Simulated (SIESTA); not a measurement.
ZnCdSe2:

```
Cd Se Zn
1.0
     4.15045    0.00000    0.00000
     0.00000    4.15045    0.00000
     0.00000    0.00000    5.96197
Cd Se Zn
1 2 1
Direct
  0.00000 0.00000 0.00000
  0.50000 0.00000 0.27392
  0.00000 0.50000 0.72608
  0.50000 0.50000 0.50000
```

The cell comes from a database or a generator and needn't be the stable form of this composition.

Base run:

```yaml
Program: SIESTA 5.4.2
Functional: LDA
Potentials_or_basis: PseudoDojo 0.4 standard (LDA files)
Basis: DZP (energy shift 0.003 Ry; two zetas on semicore shells)
Grid_cutoff: 800 Ry
Energy_shift: 0.003 Ry
k_mesh: 7 × 7 × 5
Occupations: fermi-dirac, width 0.05 eV
Spin: no spin polarisation
```

Its results: band gap on the k mesh 0.73 eV, direct; pressure -3.0 GPa; largest force 0.147 eV/Å.

Q: The run is repeated on the same cell with these changes: functional from LDA to PBEsol; potentials or basis from PseudoDojo 0.4 standard (LDA files) to PseudoDojo 0.4 standard (PBEsol files). What comes out?

A: Band gap on the k mesh 0.87 eV, direct; pressure -0.9 GPa; largest force 0.131 eV/Å.

Caveats: short orbitals over semicore shells can move pressures by several GPa; the valence orbitals were made in a potential fitted to the semicore shell under them, which widens gaps by tenths of an eV or more; the basis of atomic orbitals isn't converged, which shifts pressures, moduli and gaps.

Wall time of the runs with 4 atoms in the input: LDA band structure, 63 s; PBEsol band structure, 68 s. They ran on one thread of Arm Neoverse V1. Launch command of the longer: `siesta < ZnCdSe2.fdf > ZnCdSe2.out 2>&1`. This isn't a like-for-like benchmark. The hosts were shared with other jobs, which can slow a run.
